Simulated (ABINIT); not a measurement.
A run of ABINIT 10.8.3 (patched build):

The input run.abi:

```
# Datasets: one volume each
ndtset 7
getwfk -1
scalecart1 3*0.9795861087
scalecart2 3*0.9864848297
scalecart3 3*0.9932883884
scalecart4 3*1.0000000000
scalecart5 3*1.0066227096
scalecart6 3*1.0131594038
scalecart7 3*1.0196128224

# Pseudopotentials
pp_dirpath "./"
pseudos "Nb.GGA_PBE-JTH.xml, B.GGA_PBE-JTH.xml"

# Structure
acell 3*1.0 Angstrom
rprim
     3.0860000000     0.0000000000     0.0000000000
    -1.5430000000     2.6725543961     0.0000000000
     0.0000000000     0.0000000000     3.3060000000
ntypat 2
znucl 41 5
natom 3
typat 1 2 2
xred
     0.0000000000     0.0000000000     0.0000000000
     0.6666666667     0.3333333333     0.5000000000
     0.3333333333     0.6666666667     0.5000000000

# Plane-wave basis
ecut 408.170794 eV
pawecutdg 30.0
pawovlp 30

# k points
kptopt 1
ngkpt 10 10 8
nshiftk 1
shiftk 0.0 0.0 0.0

# Exchange and correlation
ixc 15

# Bands and occupations
nband 14
occopt 3
tsmear 0.05 eV

# SCF cycle
nstep 100
tolvrs 1.0e-9

# Output
iomode 3
prtwf 1
prtden 0
prteig 0
prtebands 0
```

Potentials or basis: JTH PAW PBE v2.0.

The run is started by

```bash
$ abinit run.abi > log 2>&1
```

Hardware: 1 thread of Arm Neoverse V2, with other jobs on the host.

Task: How long does it take, and how much memory?

Result: Wall time 88 s on 1 thread of Arm Neoverse V2 (shared host), peak memory 0.14 GiB. Counts: scf iterations 64, mpi ranks 1, k points 70, bands 14, plane waves 494.
